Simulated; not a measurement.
CaSb2:

```xyz
6
Lattice="4.6967 0.0000 0.0000 0.0000 4.2708 0.0000 -2.0293 0.0000 8.7693" Properties=species:S:1:pos:R:3 pbc="T T T"
Sb    3.6847    3.2031    3.3589
Sb   -1.0172    1.0677    5.4104
Sb   -1.0523    3.2031    8.5985
Sb    3.7197    1.0677    0.1708
Ca    1.3291    3.2031    6.2457
Ca    1.3383    1.0677    2.5237
```

The cell is a database's computed one.

Program: an electronic-structure code. Alike in all runs: task band structure; potentials or basis built-in PAW; no spin polarisation; cell as given; k mesh 6 × 6 × 3; smearing fermi-dirac 0.05 eV.

Q: Order these runs on this cell by their pressure, lowest first.
A. level r2SCAN; cutoff (eV) 500
B. level LDA; cutoff (eV) 420
C. level PBEsol; cutoff (eV) 420

A: B (-3.5 GPa), C (-2.0 GPa), A (-0.3 GPa).

Caveats: the PAW data sets come from PBE, with cores solved anew for the run's functional, which leaves a small shift of forces and pressure.

Wall times with 6 atoms in the input: PBEsol band structure, 36 s; LDA band structure, 53 s; r2SCAN band structure, 63 s. They ran on 2 threads of Arm Neoverse V2. This isn't a like-for-like benchmark. The hosts were shared, so the times are rough. The program was a development build.
